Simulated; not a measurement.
Run this with the Python package of the program (0.2.0) and show what comes out.

`run_pipeline.py`:
```python
import warnings

import dft as az
import numpy as np
from pymatgen.core import Lattice, Structure
from pymatgen.io.ase import AseAtomsAdaptor


def count_gap(report):
    # lowest empty less highest filled band, counting bands; zero where they overlap
    return max(report.get("gap_by_band_count_ev") or 0.0, 0.0)


def configured(crystal, spacing):
    return (
        crystal.calculation()
        .functional("pbe", dispersion="D3(BJ)")
        .occupations("fermi_dirac")
        .kpoints(spacing=spacing)
    )

warnings.simplefilter("ignore", az.DeckWarning)

pmg_structure = Structure(
    Lattice([(3.5057, 0.0, 0.0), (0.0, 3.5057, 0.0), (0.0, 0.0, 3.5057)]),
    ["Ca", "Pd"],
    [
        (0.0, 0.0, 0.0),
        (0.5, 0.5, 0.5),
    ],
)
cell = az.Crystal.from_ase(AseAtomsAdaptor.get_atoms(pmg_structure))

relaxed = configured(cell, 0.3).relax(cell=True, force_tolerance=0.02, max_steps=40).checkpoint(write="relax.run").run()
cell = np.asarray(relaxed.lattice.cell_ang)
print("relaxed edges (A):", np.linalg.norm(cell, axis=1).round(4), " volume:", round(abs(np.linalg.det(cell)), 3), "A^3")
for site in relaxed.lattice.sites:
    print(" ", site.symbol, np.round(site.position_frac, 4) + 0.0)

final = az.Crystal.from_checkpoint("relax.run")
done = configured(final, 0.22).functional("lda").stress().band_table().density_of_states(energy_step=0.05).run()
data = done.report
dos = done.density_of_states()
print(f"pressure at the relaxed cell {np.trace(data['stress_gpa']) / 3:.3f} GPa, gap by band count {count_gap(data):.3f} eV")
if count_gap(data) == 0:
    print("states/eV at the Fermi level:", round(float(np.interp(dos.fermi_ev, dos.energies_ev, dos.spin_summed_g_bin_mean_per_ev)), 3))
```

```console
$ python run_pipeline.py
relaxed edges (A): [3.4782 3.4782 3.4782]  volume: 42.079 A^3
  Ca [0. 0. 0.]
  Pd [0.5 0.5 0.5]
pressure at the relaxed cell -7.408 GPa, gap by band count 0.000 eV
states/eV at the Fermi level: 0.484
```

No spin polarisation was allowed. The dispersion term runs with damping parameters of another functional. Dispersion corrections can be off by several per cent in the lattices of metals, and by several GPa in the pressure at a fixed cell. For a metal this k-point mesh is coarse: on a finer one energies can move by several to tens of meV an atom and pressures by half a GPa or more, differences at one mesh by less. An absolute Fermi energy rests on an arbitrary zero of the periodic potential and has no direct meaning. A gap by band count of zero or less means overlapping bands, a metal. The structure comes from a database of computed cells and needn't be a stable or known phase. Gaps and levels are Kohn-Sham values on a finite set of k-points, without spin-orbit coupling. Where the second run takes another functional or mesh than the relaxation, its pressure isn't zero; pressure is positive in compression. The computed bands are complete only to about 3.5 eV above the Fermi level; beyond that the density of states is undercounted. The script silences the warnings on its input, which a real study should read. Timing: 9.7 s on 1 thread of AMD EPYC 7R43 64-Core Processor (Zen 3) (shared host), peak memory 0.45 GiB.

(Lines on the test bed's own set-up are left out of the output.)
